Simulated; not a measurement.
**One structure, 3 elements: VP2, NbP2, TaP2**

Plane-wave DFT with scalar-relativistic PAW potentials, cutoff 420 eV, Γ-centred meshes chosen by cell and gap, Gaussian smearing with energies taken to zero width. Every cell was relaxed (cell and atoms) in a run of its own, within the symmetry of its start. Functional: PBEsol.

All members share space group C2/m and the same sites; only the element on one set of sites changes (V, Nb, Ta). Members needn't be the stable form of their composition. Energies over the elements, where given, are against the elements' standard states in the same functional (H₂, N₂, O₂ and halogens uncorrected, Hg as a solid). The first member:

Space group C2/m (No. 12). a = 8.378 Å, b = 3.063 Å, c = 7.093 Å, α = 90.00°, β = 119.17°, γ = 90.00°
| atom | site | symmetry | x | y | z |
| --- | --- | --- | --- | --- | --- |
| V | 4i | m | 0.1560 | 0.0000 | 0.6975 |
| P | 4i | m | 0.3570 | 0.5000 | 0.9700 |
| P | 4i | m | 0.1004 | 0.5000 | 0.3996 |

| compound | V (Å³/atom) | a (Å) | b (Å) | c (Å) | energy over elements (eV/atom) |
| --- | --- | --- | --- | --- | --- |
| VP2 | 13.25 | 8.378 | 3.063 | 7.093 | -0.747 |
| TaP2 | 15.56 | 8.818 | 3.246 | 7.471 | -0.786 |

Question: Predict the member with Nb.

Answer: V (Å³/atom) 15.62, a (Å) 8.818, b (Å) 3.240, c (Å) 7.495, energy over elements (eV/atom) -0.800. Interpolating linearly in period between V and Ta would give 14.40 Å³/atom (7.8 % too small), with -0.766 eV/atom over the elements. Over the whole series the volume has no steady trend down the group (least for V); all are metallic on the mesh; binding against the elements is strongest for Nb. Ta is no larger than Nb here (15.56 against 15.62 Å³/atom), as one expects from the lanthanide contraction and relativistic shrinking of 6s.

Spin-orbit coupling is left out, which matters for the bands of heavy elements.

Run times: 7 timed runs behind this took 1 s to 3.6 min of wall time each (median 5.8 s), on 1 to 4 threads of AMD EPYC 9R45 (Zen 5) or Arm Neoverse V1 (where recorded). Some hosts were shared, so the times are rough. The program was a development build.
